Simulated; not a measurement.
# Si: pressure and energy above lowest point against volume scale

All results are calculated. Free energy against uniform scaling of the volume at fixed shape and fractions; periodic cell, basis, potentials, k mesh and filling as listed.

The cell before it is scaled or strained (space group I4_1/amd, No. 141):
```
CELL_PARAMETERS angstrom
-2.37140 2.37140 1.32930
2.37140 -2.37140 1.32930
2.37140 2.37140 -1.32930
ATOMIC_POSITIONS crystal
Si 0.25000 0.75000 0.50000
Si 0.50000 0.50000 0.00000
```

Settings of every row: functional PBE; dispersion none; potentials PAW; wave cutoff 510 eV; density cutoff 2040 eV; k mesh 12x12x12; k shift 0x0x0; occupations fermi dirac; smearing width 0.05 eV; spin none.

Limits: coarse k mesh, up to 40 meV an atom off; the cell comes from a prototype or a list of computed structures and needn't be the stable phase.

| row | volume scale | V (Å³/atom) | pressure (GPa) | energy above lowest point (meV/atom) |
| --- | --- | --- | --- | --- |
| 1 | 0.88 | 13.157 | 23.99 | 144.6 |
| 2 | 0.92 | 13.755 | 15.56 | 71.3 |
| 3 | 0.96 | 14.353 | 8.8 | 26.3 |
| 4 | 1 | 14.951 | ? | ? |
| 5 | 1.04 | 15.549 | -1.05 | 0 |
| 6 | 1.08 | 16.147 | -4.63 | 10.9 |
| 7 | 1.12 | 16.745 | -7.48 | 33.7 |

Question: what pressure and energy above lowest point should row 4 give?

Worked fit of pressure. Take u = (V_r/V)^(2/3) − 1 with V_r = 14.951 Å³ an atom, which is twice the finite (Eulerian) strain; such expansions in the strain, on which the Birch-Murnaghan equation of state is built, carry the rest volume and the bulk modulus. The shown rows have u = 0.08895, 0.05716, 0.02759, -0.02581, -0.05001, -0.07276. Least squares give pressure = 3.342 + 183.36 × u + 507.7 × u² + 452 × u³ GPa; a parabola predicts inner rows, each left out in turn, worse (root mean square 0.085 against 0.02 GPa). The rows lie off it by 0.00, -0.01, 0.00, 0.01, -0.02, 0.01. The pressure vanishes at u = -0.0192, or V = 15.39 Å³ an atom, and there the bulk modulus at fixed shape and fractions is B = −V dP/dV = (2/3)(1 + u) dP/du = 107 GPa. Letting shape and atoms relax would as a rule lower it, by much in layered, chain or molecular crystals. The withheld row has u = 0, so the fit gives 3.342 + 183.36 × (0) + 507.7 × (0)² + 452 × (0)³ = 3.34 GPa.

The calculation gave 3.36 GPa. The fit lies 0.02 GPa (0.064 % of the column's range) below it; its largest miss of a shown row is 0.02 GPa.

Worked fit of energy above lowest point. Take u = (V_r/V)^(2/3) − 1 with V_r = 14.951 Å³ an atom, which is twice the finite (Eulerian) strain; such expansions in the strain, on which the Birch-Murnaghan equation of state is built, carry the rest volume and the bulk modulus. The shown rows have u = 0.08895, 0.05716, 0.02759, -0.02581, -0.05001, -0.07276. Least squares give energy above lowest point = 3.99 + 467.9 × u + 12255 × u² + 2890 × u³ meV/atom; a parabola predicts inner rows, each left out in turn, worse (root mean square 0.52 against 0.043 meV/atom). All shown rows lie on it to the printed digit. Its lowest point lies at u = -0.0192, or V = 15.39 Å³ an atom, and the curvature there gives the bulk modulus at fixed shape and fractions, B = (4/9)(1 + u)² E″(u)/V = 108 GPa. Letting shape and atoms relax would as a rule lower it, by much in layered, chain or molecular crystals. The withheld row has u = 0, so the fit gives 3.99 + 467.9 × (0) + 12255 × (0)² + 2890 × (0)³ = 4.0 meV/atom.

The calculation gave 4 meV/atom. The fit meets it to the printed digit.

Run times: 7 timed runs behind this (inputs of 2 atoms) took 4.6 to 7.8 s of wall time each (median 5.3 s), on one thread of Intel Xeon at 2.3 GHz. The hosts were shared with other jobs. The program was a development build.
